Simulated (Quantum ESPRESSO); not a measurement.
# SiO2 (Ama2) in Quantum ESPRESSO: equation of state

Aim: energy against volume of SiO2 in PBE, for its equilibrium volume and stiffness.

All numbers are computed with Quantum ESPRESSO 7.5; they aren't measurements. Logs are shortened: lines on timing, memory, paths and dates and some standing lists are left out, and cuts for length are marked.

### 1 The structure

The structure is orthorhombic, space group Ama2 (No. 40). The conventional cell has a = 8.277 Å, b = 8.809 Å, c = 4.962 Å, α = 90.00°, β = 90.00°, γ = 90.00°. Si (site symmetry 1) has 4 O at 1.61 Å as nearest neighbours. O (site symmetry 1) has 2 Si at 1.61 Å as nearest neighbours. Around O (site symmetry 2) lie 2 Si at 1.61 Å. O (site symmetry m) is surrounded by 2 Si at 1.61 Å.

The cell comes from a database or a generator and needn't be the stable form of this composition.

### 2 Single point, PBE, 14.17 Å³/atom

File pw.in:

```
&CONTROL
  calculation = 'scf'
  prefix = 'pwscf'
  outdir = './tmp'
  pseudo_dir = './pseudo'
  tprnfor = .true.
  tstress = .true.
  disk_io = 'nowf'
/
&SYSTEM
  ibrav = 0
  nat = 12
  ntyp = 2
  ecutwfc = 55
  ecutrho = 440
  nbnd = 43
  occupations = 'smearing'
  smearing = 'fd'
  degauss = 0.00367493
/
&ELECTRONS
  conv_thr = 2.4d-09
  electron_maxstep = 120
  mixing_beta = 0.5
/
ATOMIC_SPECIES
Si    28.0850 Si.pbe-n-rrkjus_psl.1.0.0.UPF
O     15.9990 O.pbe-n-kjpaw_psl.0.1.UPF
CELL_PARAMETERS angstrom
   8.1080930264    0.0000000000    0.0000000000
   0.0000000000    4.3144282935    2.4303682234
   0.0000000000   -4.3144282935    2.4303682234
ATOMIC_POSITIONS crystal
Si     0.0626709400    0.6597634300    0.3313265200
Si     0.5626709400    0.3313265200    0.6597634300
Si     0.4373290600    0.6597634300    0.3313265200
Si     0.9373290600    0.3313265200    0.6597634300
O      0.9566802700    0.9680721200    0.5346744700
O      0.5000000000    0.3965832200    0.3965832200
O      0.0433197300    0.5346744700    0.9680721200
O      0.7500000000    0.4263874800    0.7387680100
O      0.4566802700    0.5346744700    0.9680721200
O      0.2500000000    0.7387680100    0.4263874800
O      0.5433197300    0.9680721200    0.5346744700
O      0.0000000000    0.3965832200    0.3965832200
K_POINTS automatic
4 6 6 0 0 0
```

Potentials or basis: SSSP 1.3 efficiency PBE.

On the command line:

```sh
> OMP_NUM_THREADS=1 mpirun -n 2 pw.x -nk 2 -in pw.in > pw.out
```

pw.out:

```text
This program is part of the open-source Quantum ESPRESSO suite
     for quantum simulation of materials; please cite
         "P. Giannozzi et al., J. Phys.:Condens. Matter 21 395502 (2009);
         "P. Giannozzi et al., J. Phys.:Condens. Matter 29 465901 (2017);
         "P. Giannozzi et al., J. Chem. Phys. 152 154105 (2020);
     in publications or presentations arising from this work. More details at

     file O.pbe-n-kjpaw_psl.0.1.UPF: wavefunction(s)  2P renormalized
     Message from routine setup:
     using ibrav=0 with symmetry is DISCOURAGED, use correct ibrav instead

     K-points division:     npool     =       2
     Subspace diagonalization in iterative solution of the eigenvalue problem:
     a serial algorithm will be used

     G-vector sticks info
     --------------------
     sticks:   dense  smooth     PW     G-vecs:    dense   smooth      PW
     Sum        5017    2517    759               178835    63187   10401

     Using Slab Decomposition

     bravais-lattice index     =            0
     lattice parameter (alat)  =      15.3221  a.u.
     unit-cell volume          =    1147.4682 (a.u.)^3
     number of atoms/cell      =           12
     number of atomic types    =            2
     number of electrons       =        64.00
     number of Kohn-Sham states=           43
     kinetic-energy cutoff     =      55.0000  Ry
     charge density cutoff     =     440.0000  Ry
     scf convergence threshold =      2.4E-09
     mixing beta               =       0.5000
     number of iterations used =            8  plain     mixing
     Exchange-correlation= SLA  PW   PBX  PBC
                           (   1   4   3   4   0   0   0)

     celldm(1)=  15.322075  celldm(2)=   0.000000  celldm(3)=   0.000000
     celldm(4)=   0.000000  celldm(5)=   0.000000  celldm(6)=   0.000000

     crystal axes: (cart. coord. in units of alat)
               a(1) = (   1.000000   0.000000   0.000000 )
               a(2) = (   0.000000   0.532114   0.299746 )
               a(3) = (   0.000000  -0.532114   0.299746 )

     reciprocal axes: (cart. coord. in units 2 pi/alat)
               b(1) = (  1.000000  0.000000 -0.000000 )
               b(2) = ( -0.000000  0.939649  1.668079 )
               b(3) = (  0.000000 -0.939649  1.668079 )

     PseudoPot. # 1 for Si read from file:
     Si.pbe-n-rrkjus_psl.1.0.0.UPF
     Pseudo is Ultrasoft + core correction, Zval =  4.0
     Generated using "atomic" code by A. Dal Corso  v.5.1
     Using radial grid of 1141 points,  6 beta functions with:
                l(1) =   0
                l(2) =   0
                l(3) =   1
                l(4) =   1
                l(5) =   2
                l(6) =   2
     Q(r) pseudized with 0 coefficients

     PseudoPot. # 2 for O  read from file:
     O.pbe-n-kjpaw_psl.0.1.UPF
     Pseudo is Projector augmented-wave + core cor, Zval =  6.0
     Generated using "atomic" code by A. Dal Corso  v.5.0.99 svn rev. 10869
     Shape of augmentation charge: BESSEL
     Using radial grid of 1095 points,  4 beta functions with:
                l(1) =   0
                l(2) =   0
                l(3) =   1
                l(4) =   1
     Q(r) pseudized with 0 coefficients

     atomic species   valence    mass     pseudopotential
     Si                4.00    28.08500     Si( 1.00)
     O                 6.00    15.99900     O ( 1.00)

      4 Sym. Ops. (no inversion) found ( 2 have fractional translation)

   Cartesian axes

     site n.     atom                  positions (alat units)
         1        Si     tau(   1) = (   0.0626709   0.1747658   0.2970752  )
         2        Si     tau(   2) = (   0.5626709  -0.1747658   0.2970752  )
         3        Si     tau(   3) = (   0.4373291   0.1747658   0.2970752  )
         4        Si     tau(   4) = (   0.9373291  -0.1747658   0.2970752  )
         5        O      tau(   5) = (   0.9566803   0.2306169   0.4504422  )
         6        O      tau(   6) = (   0.5000000   0.0000000   0.2377484  )
         7        O      tau(   7) = (   0.0433197  -0.2306169   0.4504422  )
         8        O      tau(   8) = (   0.7500000  -0.1662220   0.3492507  )
         9        O      tau(   9) = (   0.4566803  -0.2306169   0.4504422  )
        10        O      tau(  10) = (   0.2500000   0.1662220   0.3492507  )
        11        O      tau(  11) = (   0.5433197   0.2306169   0.4504422  )
        12        O      tau(  12) = (   0.0000000   0.0000000   0.2377484  )

     number of k points=    39  Fermi-Dirac smearing, width (Ry)=  0.0037
                       cart. coord. in units 2pi/alat
        k(    1) = (   0.0000000   0.0000000   0.0000000), wk =   0.0138889
        k(    2) = (   0.0000000  -0.1566081   0.2780132), wk =   0.0555556
        k(    3) = (   0.0000000  -0.3132162   0.5560264), wk =   0.0555556
        k(    4) = (   0.0000000   0.4698243  -0.8340396), wk =   0.0277778
        k(    5) = (   0.0000000  -0.0000000   0.5560264), wk =   0.0277778
        k(    6) = (   0.0000000  -0.1566081   0.8340396), wk =   0.0555556
[... 31 lines left out ...]
        k(   38) = (  -0.5000000   0.6264324  -0.0000000), wk =   0.0277778
        k(   39) = (  -0.5000000   0.0000000  -1.6680791), wk =   0.0138889

     Dense  grid:   178835 G-vectors     FFT dimensions: ( 108,  64,  64)

     Smooth grid:    63187 G-vectors     FFT dimensions: (  80,  45,  45)

     Initial potential from superposition of free atoms

     starting charge      63.9978, renormalised to      64.0000
     Starting wfcs are   48 randomized atomic wfcs
     Checking if some PAW data can be deallocated...

     Self-consistent Calculation

     iteration #  1     ecut=    55.00 Ry     beta= 0.50
     Davidson diagonalization with overlap
     ethr =  1.00E-02,  avg # of iterations =  3.8

     total energy              =    -379.26043646 Ry
     estimated scf accuracy    <       3.23076236 Ry

     iteration #  2     ecut=    55.00 Ry     beta= 0.50
     Davidson diagonalization with overlap
     ethr =  5.05E-03,  avg # of iterations =  2.2

     total energy              =    -380.23379416 Ry
     estimated scf accuracy    <       0.25820315 Ry

     iteration #  3     ecut=    55.00 Ry     beta= 0.50
     Davidson diagonalization with overlap
[... 22 lines left out ...]
    -1.8377  -1.6311  -1.2426  -1.0411  -0.8071  -0.5518  -0.5121  -0.4650
    -0.4641  -0.4292   0.4666   0.5868   0.5933   0.9954   1.2060   1.3184
     7.4181  10.0145  10.2187  10.6669  10.8923  11.9987  12.0820  12.4120
    12.6960  12.7208  13.3858

          k = 0.0000-0.1566 0.2780 (  7877 PWs)   bands (ev):

   -18.2411 -17.7636 -16.8871 -16.1802 -16.1011 -16.0944 -16.0457 -16.0433
    -7.9899  -6.9378  -5.1909  -4.6043  -4.3791  -4.2876  -4.0053  -3.8712
    -1.8800  -1.6620  -1.2455  -1.0987  -0.7941  -0.7846  -0.5919  -0.4590
    -0.4120  -0.2600   0.2586   0.5397   0.6136   0.9821   1.1178   1.2780
     7.8022  10.3237  10.3266  10.7691  11.0705  11.9135  11.9598  12.1187
    12.6807  12.9097  13.2314
[... 201 lines left out ...]
   -17.9814 -17.6589 -16.9895 -16.5881 -16.1167 -16.0993 -16.0727 -16.0660
    -7.3863  -6.6807  -5.3706  -4.7883  -4.2397  -4.0856  -3.9802  -3.8037
    -1.8295  -1.4208  -1.3595  -1.3155  -1.1078  -1.0126  -0.6803  -0.5741
    -0.5210  -0.2299   0.1728   0.3954   0.4886   0.8510   0.9616   1.1887
     8.8970   9.9942  10.8024  11.0299  11.2519  11.6503  11.9524  12.1782
    12.3418  12.9524  13.3299

          k = 0.2500 0.0000-1.6681 (  7918 PWs)   bands (ev):

   -17.8082 -17.5278 -17.1285 -16.8298 -16.1220 -16.1043 -16.0808 -16.0713
    -7.0596  -6.4530  -5.5479  -5.0052  -4.1393  -3.9777  -3.8890  -3.7889
    -1.8223  -1.6330  -1.4224  -1.2696  -1.1422  -1.0603  -0.6927  -0.6634
    -0.4683  -0.2786   0.0089   0.3116   0.6149   0.6826   0.9253   1.1738
     9.9909  10.0710  10.4836  10.7779  11.2218  11.5202  11.9651  12.2067
    12.3334  13.2151  13.5320

          k =-0.5000 0.0000 0.0000 (  7872 PWs)   bands (ev):

   -18.1309 -18.1309 -16.3867 -16.3867 -16.0704 -16.0704 -16.0436 -16.0436
    -7.7119  -7.7119  -4.6518  -4.6518  -4.3253  -4.3253  -4.1576  -4.1576
    -1.4871  -1.4871  -1.1077  -1.1077  -0.9988  -0.9988  -0.5076  -0.5076
    -0.4445  -0.4445   0.5655   0.5655   0.8717   0.8717   1.2122   1.2122
     8.2900   8.2900  10.8246  10.8246  11.6634  11.6634  12.2028  12.2028
    12.5167  12.5171  13.3206

          k =-0.5000-0.1566 0.2780 (  7874 PWs)   bands (ev):

   -18.0534 -18.0527 -16.4949 -16.4934 -16.0862 -16.0821 -16.0503 -16.0495
    -7.5393  -7.5321  -4.8352  -4.8099  -4.2625  -4.2341  -4.0876  -4.0053
    -1.5482  -1.5140  -1.2303  -1.1894  -1.0154  -0.9731  -0.5556  -0.5442
    -0.4352  -0.4107   0.5056   0.5130   0.8351   0.8953   1.1386   1.1574
     8.6045   8.6172  10.9159  11.0047  11.4832  11.5456  12.1759  12.2200
    12.4465  12.7819  13.2987

          k =-0.5000-0.3132 0.5560 (  7902 PWs)   bands (ev):
[... 37 lines left out ...]
   -17.7054 -17.7008 -16.9479 -16.9461 -16.1093 -16.0988 -16.0762 -16.0713
    -6.8597  -6.8300  -5.3548  -5.3002  -4.0667  -3.9368  -3.8721  -3.8322
    -1.7529  -1.6308  -1.6274  -1.4157  -1.1150  -0.8518  -0.8251  -0.5544
    -0.4137  -0.1844   0.3514   0.4198   0.7466   0.7632   0.9084   0.9117
     9.9538  10.0573  10.8176  10.9448  11.3799  11.4020  11.9174  12.0618
    12.5094  12.8037  12.8232

          k =-0.5000 0.4698-0.2780 (  7930 PWs)   bands (ev):

   -17.9108 -17.9088 -16.6846 -16.6841 -16.0968 -16.0936 -16.0699 -16.0686
    -7.2267  -7.2110  -5.0265  -4.9712  -4.1537  -4.1230  -4.0065  -3.9161
    -1.6095  -1.5302  -1.3849  -1.2703  -1.0750  -1.0016  -0.7406  -0.5495
    -0.4443  -0.3871   0.4110   0.4583   0.7628   0.7988   1.0490   1.0493
     9.1273   9.1654  10.9278  11.1040  11.4845  11.5509  12.0589  12.0983
    12.5642  12.7932  12.8996

          k =-0.5000 0.3132 0.0000 (  7922 PWs)   bands (ev):

   -18.0524 -18.0524 -16.4899 -16.4899 -16.0811 -16.0811 -16.0611 -16.0611
    -7.5236  -7.5236  -4.7518  -4.7518  -4.2950  -4.2950  -4.0589  -4.0589
    -1.5192  -1.5192  -1.1269  -1.1269  -1.0636  -1.0636  -0.5726  -0.5726
    -0.4398  -0.4398   0.5096   0.5096   0.7963   0.7963   1.1566   1.1566
     8.5977   8.5977  10.8854  10.8854  11.6027  11.6027  12.2627  12.2627
    12.7344  12.7345  13.0243

          k =-0.5000-0.0000 1.1121 (  7914 PWs)   bands (ev):

   -17.5933 -17.5933 -17.0717 -17.0717 -16.1088 -16.1088 -16.0792 -16.0792
    -6.6508  -6.6508  -5.4767  -5.4767  -3.9768  -3.9768  -3.8200  -3.8200
    -1.7884  -1.7884  -1.5720  -1.5720  -0.9338  -0.9338  -0.6805  -0.6805
    -0.0818  -0.0818   0.1525   0.1525   0.7515   0.7515   0.8446   0.8446
    10.5066  10.5066  10.8548  10.8548  11.0917  11.0918  11.9632  11.9633
    12.7141  12.7145  12.8257

          k =-0.5000 0.7830-0.2780 (  7922 PWs)   bands (ev):
[... 10 lines left out ...]
   -17.8493 -17.8493 -16.7620 -16.7620 -16.0952 -16.0952 -16.0801 -16.0801
    -7.0914  -7.0914  -5.0196  -5.0196  -4.1290  -4.1290  -3.9354  -3.9354
    -1.6106  -1.6106  -1.2246  -1.2246  -1.1328  -1.1328  -0.6776  -0.6776
    -0.4752  -0.4752   0.3394   0.3394   0.7306   0.7306   1.0607   1.0607
     9.3597   9.3597  10.8930  10.8930  11.4741  11.4741  12.2377  12.2377
    12.6639  12.6643  13.2935

          k =-0.5000 0.0000-1.6681 (  7900 PWs)   bands (ev):

   -17.6958 -17.6958 -16.9539 -16.9539 -16.0966 -16.0966 -16.0897 -16.0897
    -6.8240  -6.8240  -5.1994  -5.1994  -4.0140  -4.0140  -3.9003  -3.9003
    -1.7045  -1.7045  -1.2334  -1.2334  -1.1560  -1.1560  -0.7382  -0.7382
    -0.5051  -0.5051   0.2263   0.2263   0.7347   0.7347   1.0155   1.0155
    10.1859  10.1859  10.3875  10.3875  11.3839  11.3839  12.2191  12.2191
    12.7098  12.7098  13.5797

     the Fermi energy is     5.8737 ev

!    total energy              =    -380.25519638 Ry
     estimated scf accuracy    <          5.3E-10 Ry
     smearing contrib. (-TS)   =      -0.00000000 Ry
     internal energy E=F+TS    =    -380.25519638 Ry

     The total energy is F=E-TS. E is the sum of the following terms:
     one-electron contribution =    -191.06275271 Ry
     hartree contribution      =     127.92019534 Ry
     xc contribution           =     -86.47125715 Ry
     ewald contribution        =    -154.69055683 Ry
     one-center paw contrib.   =     -75.95082503 Ry

     convergence has been achieved in  11 iterations

     Forces acting on atoms (cartesian axes, Ry/au):

     atom    1 type  1   force =     0.00032815   -0.00044854    0.00012078
     atom    2 type  1   force =     0.00032815    0.00044854    0.00012078
     atom    3 type  1   force =    -0.00032815   -0.00044854    0.00012078
     atom    4 type  1   force =    -0.00032815    0.00044854    0.00012078
     atom    5 type  2   force =    -0.03094807   -0.02589968    0.00247816
     atom    6 type  2   force =     0.00000000   -0.00000000   -0.04256419
     atom    7 type  2   force =     0.03094807    0.02589968    0.00247816
     atom    8 type  2   force =     0.00000000    0.00621347    0.03736632
     atom    9 type  2   force =    -0.03094807    0.02589968    0.00247816
     atom   10 type  2   force =     0.00000000   -0.00621347    0.03736632
     atom   11 type  2   force =     0.03094807   -0.02589968    0.00247816
     atom   12 type  2   force =     0.00000000   -0.00000000   -0.04256419

     Total force =     0.114163     Total SCF correction =     0.000018

     Computing stress (Cartesian axis) and pressure

          total   stress  (Ry/bohr**3)                   (kbar)     P=      169.83
   0.00115597   0.00000000   0.00000000          170.05        0.00        0.00
   0.00000000   0.00114108  -0.00000000            0.00      167.86       -0.00
   0.00000000   0.00000000   0.00116640            0.00        0.00      171.58

=------------------------------------------------------------------------------=
   JOB DONE.
=------------------------------------------------------------------------------=
```

Wall time 75 s (2 MPI ranks of AMD EPYC 9R45 (Zen 5), shared host); peak memory 1 GiB.

Results:

* Free energy: -5173.6355 eV
* Pressure: 17.0 GPa
* Largest force: 1.094 eV/Å
* Band gap on the k mesh: 6.10 eV, direct

Caveat: forces of over 1 eV/Å show positions far from the minimum, so gaps and moduli don't describe the material at rest.

### 3 Single point, PBE, 14.47 Å³/atom

Edit pw.in of step 2 so:

```diff
@@ -29,5 +29,5 @@
 CELL_PARAMETERS angstrom
-   8.1080930264    0.0000000000    0.0000000000
-   0.0000000000    4.3144282935    2.4303682234
-   0.0000000000   -4.3144282935    2.4303682234
+   8.1651941544    0.0000000000    0.0000000000
+   0.0000000000    4.3448125924    2.4474840565
+   0.0000000000   -4.3448125924    2.4474840565
 ATOMIC_POSITIONS crystal
```

Potentials or basis: SSSP 1.3 efficiency PBE.

On the command line:

```sh
> OMP_NUM_THREADS=1 mpirun -n 2 pw.x -nk 2 -in pw.in > pw.out
```

Wall time 78 s (2 MPI ranks of AMD EPYC 9R45 (Zen 5), shared host); peak memory 1 GiB.

It converged, with:

- Free energy: -5173.9719 eV
- Pressure: 12.5 GPa
- Largest force: 0.808 eV/Å
- Band gap on the k mesh: 6.01 eV, direct

### 4 Single point, PBE, 14.77 Å³/atom

Edit pw.in of step 3 so:

```diff
@@ -29,5 +29,5 @@
 CELL_PARAMETERS angstrom
-   8.1651941544    0.0000000000    0.0000000000
-   0.0000000000    4.3448125924    2.4474840565
-   0.0000000000   -4.3448125924    2.4474840565
+   8.2215076177    0.0000000000    0.0000000000
+   0.0000000000    4.3747777641    2.4643637903
+   0.0000000000   -4.3747777641    2.4643637903
 ATOMIC_POSITIONS crystal
```

On the command line:

```sh
> OMP_NUM_THREADS=1 mpirun -n 2 pw.x -nk 2 -in pw.in > pw.out
```

Wall time 79 s (2 MPI ranks of AMD EPYC 9R45 (Zen 5), shared host); peak memory 1.1 GiB.

The run converged. Its results:

* Free energy: -5174.2125 eV
* Pressure: 8.5 GPa
* Largest force: 0.545 eV/Å
* Band gap on the k mesh: 5.91 eV, direct

### 5 Single point, PBE, 15.07 Å³/atom

Edit pw.in of step 4 so:

```diff
@@ -29,5 +29,5 @@
 CELL_PARAMETERS angstrom
-   8.2215076177    0.0000000000    0.0000000000
-   0.0000000000    4.3747777641    2.4643637903
-   0.0000000000   -4.3747777641    2.4643637903
+   8.2770600300    0.0000000000    0.0000000000
+   0.0000000000    4.4043379700    2.4810154021
+   0.0000000000   -4.4043379700    2.4810154021
 ATOMIC_POSITIONS crystal
```

On the command line:

```sh
> OMP_NUM_THREADS=1 mpirun -n 2 pw.x -nk 2 -in pw.in > pw.out
```

Wall time 89 s (2 MPI ranks of AMD EPYC 9R45 (Zen 5), shared host); peak memory 1.1 GiB.

It converged, with:

```yaml
Free_energy: -5174.3662 eV
Pressure: 4.8 GPa
Largest_force: 0.303 eV/Å
Band_gap_on_the_k_mesh: 5.80 eV, direct
```

### 6 Single point, PBE, 15.38 Å³/atom

Edit pw.in of step 5 so:

```diff
@@ -29,5 +29,5 @@
 CELL_PARAMETERS angstrom
-   8.2770600300    0.0000000000    0.0000000000
-   0.0000000000    4.4043379700    2.4810154021
-   0.0000000000   -4.4043379700    2.4810154021
+   8.3318765946    0.0000000000    0.0000000000
+   0.0000000000    4.4335066212    2.4974464465
+   0.0000000000   -4.4335066212    2.4974464465
 ATOMIC_POSITIONS crystal
```

Potentials or basis: SSSP 1.3 efficiency PBE.

On the command line:

```sh
> OMP_NUM_THREADS=1 mpirun -n 2 pw.x -nk 2 -in pw.in > pw.out
```

Wall time 94 s (2 MPI ranks of AMD EPYC 9R45 (Zen 5), shared host); peak memory 1.1 GiB.

It converged, with:

| Property | Result |
| --- | --- |
| Free energy | -5174.4414 eV |
| Pressure | 1.5 GPa |
| Largest force | 0.082 eV/Å |
| Band gap on the k mesh | 5.69 eV, direct |

### 7 Single point, PBE, 15.68 Å³/atom

Edit pw.in of step 6 so:

```diff
@@ -29,5 +29,5 @@
 CELL_PARAMETERS angstrom
-   8.3318765946    0.0000000000    0.0000000000
-   0.0000000000    4.4335066212    2.4974464465
-   0.0000000000   -4.4335066212    2.4974464465
+   8.3859812054    0.0000000000    0.0000000000
+   0.0000000000    4.4622964319    2.5136640857
+   0.0000000000   -4.4622964319    2.5136640857
 ATOMIC_POSITIONS crystal
```

On the command line:

```sh
> OMP_NUM_THREADS=1 mpirun -n 2 pw.x -nk 2 -in pw.in > pw.out
```

Wall time 90 s (2 MPI ranks of AMD EPYC 9R45 (Zen 5), shared host); peak memory 1.1 GiB.

The run converged. Its results:

```yaml
Free_energy: -5174.4456 eV
Pressure: -1.5 GPa
Largest_force: 0.127 eV/Å
Band_gap_on_the_k_mesh: 5.58 eV, direct
```

### 8 Single point, PBE, 15.98 Å³/atom

Edit pw.in of step 7 so:

```diff
@@ -29,5 +29,5 @@
 CELL_PARAMETERS angstrom
-   8.3859812054    0.0000000000    0.0000000000
-   0.0000000000    4.4622964319    2.5136640857
-   0.0000000000   -4.4622964319    2.5136640857
+   8.4393965385    0.0000000000    0.0000000000
+   0.0000000000    4.4907194685    2.5296751166
+   0.0000000000   -4.4907194685    2.5296751166
 ATOMIC_POSITIONS crystal
```

On the command line:

```sh
> OMP_NUM_THREADS=1 mpirun -n 2 pw.x -nk 2 -in pw.in > pw.out
```

Run time: 92 s. Hardware: 2 MPI ranks of AMD EPYC 9R45 (Zen 5), shared host; peak memory 1.1 GiB.

It converged, with:

```yaml
Free_energy: -5174.3854 eV
Pressure: -4.2 GPa
Largest_force: 0.316 eV/Å
Band_gap_on_the_k_mesh: 5.45 eV, direct
```

### 9 Equation of state, PBE

Potentials or basis: SSSP 1.3 efficiency PBE.

This step only gathers the single runs of the series.

Results:

```
Equilibrium volume                        : 15.54 Å³/atom
Bulk modulus at fixed shape and positions : 153 GPa
Pressure derivative of the bulk modulus   : 4.1
```

Energy against volume, from the lowest point:
```
volume (Å³/atom)  energy (meV/atom)
          14.170              67.51
          14.471              39.47
          14.773              19.42
          15.074               6.62
          15.376               0.35
          15.677               0.00
          15.979               5.02
```

Caveat: the cell was scaled at fixed shape and fractional positions, which overstates the stiffness of a crystal with free parameters, most of all of layers and chains.
